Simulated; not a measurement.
Stability of a relaxed cell of Ti3Hg

Atoms and cell were relaxed at zero pressure (0.8 % in volume from the start). The relaxed cell:

```yaml
crystal:
  lattice:
    - [5.19491, 0.00000, 0.00000]
    - [0.00000, 5.19491, 0.00000]
    - [0.00000, 0.00000, 5.19491]
  atoms:
    - { symbol: Ti, position: [0.25000, 0.00000, 0.50000] }
    - { symbol: Ti, position: [0.50000, 0.75000, 0.00000] }
    - { symbol: Ti, position: [0.75000, 0.00000, 0.50000] }
    - { symbol: Ti, position: [0.50000, 0.25000, 0.00000] }
    - { symbol: Ti, position: [0.00000, 0.50000, 0.75000] }
    - { symbol: Ti, position: [0.00000, 0.50000, 0.25000] }
    - { symbol: Hg, position: [0.00000, 0.00000, 0.00000] }
    - { symbol: Hg, position: [0.50000, 0.50000, 0.50000] }
```

Space group Pm-3n (No. 223); conventional cell a = 5.195 Å, b = 5.195 Å, c = 5.195 Å, α = 90.00°, β = 90.00°, γ = 90.00°.

Method: PBE, PAW datasets, plane waves to 420 eV, 6×6×6 Γ-centred mesh, fermi-dirac occupations of width 0.019 eV. Spin: none; no U, no spin-orbit coupling.

What is its formation energy?

-0.113 eV an atom at 0 K against the elements' lowest computed crystals and the free molecules of gases, with no empirical correction.

Does it lie on the convex hull?

Among the phases that we computed and relaxed alike, the lowest mixture with other formulas is 50 % Ti + 50 % TiHg (shares of atoms). The cell lies 100 meV an atom below it, so this formula doesn't split. No lower structure of the same formula is in the table beyond the error of 20 meV, so it is stable at this level.

The start was: a database entry at a slightly scaled volume.

Caveats: differences under 20 meV an atom lie within the error of meshes and cutoff; no moments were allowed, so a magnetic state may lie lower; the relaxation keeps the start's symmetry, so a distorted cell may lie lower; no spin-orbit coupling, which can move compounds of heavy elements by tens of meV.

The run behind this (8 atoms in its input) took 54 s of wall time on 2 threads of Arm Neoverse V1, with a peak memory of 0.54 GiB. The command was `dft run input.yaml --threads 2 --pin off --max-ram 2560MiB --backend cpu --events-out ev --progress --plain --runs-dir out`. The host was shared, so the time is rough. The program was a development build.
